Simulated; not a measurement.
**In2O3: gradients before and after relaxing the atoms**

Start: an entry of the Crystallography Open Database (COD), taken as it stands.

```xyz
40
Lattice="-5.0600 5.0600 5.0600 5.0600 -5.0600 5.0600 5.0600 5.0600 -5.0600" Properties=species:S:1:pos:R:3 pbc="T T T"
In    2.5300    2.5300    2.5300
In   -2.5300    2.5300    2.5300
In    2.5300   -2.5300    2.5300
In    2.5300    2.5300   -2.5300
In    0.2125    0.0000    2.5300
In   -0.2125    5.0600    2.5300
In    2.5300    0.2125    0.0000
In    2.5300   -0.2125    5.0600
In    0.0000    2.5300    0.2125
In    5.0600    2.5300   -0.2125
In    5.4850    0.0000    2.5300
In    4.6350    5.0600    2.5300
In    2.5300    5.4850    0.0000
In    2.5300    4.6350    5.0600
In    0.0000    2.5300    5.4850
In    5.0600    2.5300    4.6350
O     1.2650    1.2650    3.7950
O    -1.2650    3.7950    3.7950
O     1.2650   -1.2650    1.2650
O    -1.2650    6.3250    1.2650
O     3.7950    1.2650    1.2650
O     3.7950   -1.2650    3.7950
O     1.2650    1.2650   -1.2650
O     1.2650   -1.2650    6.3250
O     1.2650    3.7950    1.2650
O     3.7950    3.7950   -1.2650
O    -1.2650    1.2650    1.2650
O     6.3250    1.2650   -1.2650
O     1.2650    3.7950    3.7950
O    -1.2650    1.2650    3.7950
O     1.2650    6.3250    1.2650
O     3.7950    3.7950   -3.7950
O     3.7950    1.2650    3.7950
O     3.7950   -1.2650    1.2650
O     1.2650    1.2650    6.3250
O    -3.7950    3.7950    3.7950
O     3.7950    3.7950    1.2650
O     1.2650    3.7950   -1.2650
O     6.3250    1.2650    1.2650
O     3.7950   -3.7950    3.7950
```

Atom numbers follow the list; atoms alike are taken as one site, whose name carries the number of the first.

The numbers come from a DFT calculation (PBE, plane waves and PAW, scalar-relativistic, 420 eV cutoff, Γ-centred 3×3×3 k-points, Fermi–Dirac smearing 0.02 eV).

The largest force at the start is 4.5 eV/Å. Relaxing the ions at fixed cell moves them by 0.766 Å at most (atom 11, In) and 0.455 Å rms.

```csv
site,atom,moved (Å),first shell before,first shell after,V_zz before (10²¹ V/m²),η before
In1,1,0.000,6 O at 2.19 Å,6 O at 2.18 Å,18.76,0.00
In5,5,0.554,6 O at 2.08–2.32 Å,6 O at 2.13–2.23 Å,16.85,0.86
In11,11,0.766,"2 O at 1.98 Å, angle 130°; also 4 O at 2.46 Å",6 O at 2.13–2.23 Å,-28.2,0.68
O17,17,0.348,4 In at 2.08–2.46 Å,4 In at 2.13–2.23 Å,-5.35,0.57
O29,29,0.348,4 In at 1.98–2.46 Å,4 In at 2.13–2.23 Å,-6.97,0.72
```

Question: How do the gradients change?

Answer: 

```json
{"site": "In1", "atom": "1", "V_zz after": "8.36", "η after": "0.00", "change of V_zz": "-10.40"}
{"site": "In5", "atom": "5", "V_zz after": "5.28", "η after": "0.96", "change of V_zz": "-11.57"}
{"site": "In11", "atom": "11", "V_zz after": "5.29", "η after": "0.95", "change of V_zz": "–"}
{"site": "O17", "atom": "17", "V_zz after": "-2.51", "η after": "0.43", "change of V_zz": "–"}
{"site": "O29", "atom": "29", "V_zz after": "-2.51", "η after": "0.42", "change of V_zz": "–"}
```

The largest change of V_zz along a kept axis is on In5, from 16.85 to 5.28. The whole tensor moves most on In11, by 23.32 along its most changed direction. In per cent, |V_zz| changes by -69 to -55 on In (all sites that start above 0.5, bar those whose gradient vanishes or changes sign or whose main axis turns by over 40°). On In11, O29, O17 the largest principal value lies along another axis in the second run, so the two V_zz can't be compared directly. Forces this large mark an entry whose positions are poorly determined or wrongly transcribed.

Before: At this cell the PBE pressure is 12 GPa, so with PBE the cell would grow if it were relaxed. The entry's cell may itself be off. Without spin–orbit coupling (the program notes it for In) the gradients can shift by some per cent, and by up to a factor of two, as the program warns. With a gap of 0.13 eV under a smearing of 0.02 eV the band edges are partly filled, so small gradients can hang on the smearing and the k-mesh. The database positions are far from the calculated equilibrium, so these values describe the entry as written and may be far from the real compound's.
After: At this cell the PBE pressure is 8 GPa, so with PBE the cell would grow if it were relaxed. Without spin–orbit coupling (the program notes it for In) the gradients can shift by some per cent, and by up to a factor of two, as the program warns. The database positions were far from equilibrium, so the relaxed structure may not be the compound's real one.

Cost: of two timed runs behind this (inputs of 40 atoms), the shorter took 79 s of wall time and the longer 5.1 min, on one thread of Intel Xeon Platinum 8259CL (Skylake/Cascade Lake). Launch command: `dft run input.yaml --threads 1 --pin off --max-ram 3072MiB --backend cpu --events-out ev --progress --plain --runs-dir out`. The hosts were shared, and the program was a development build.
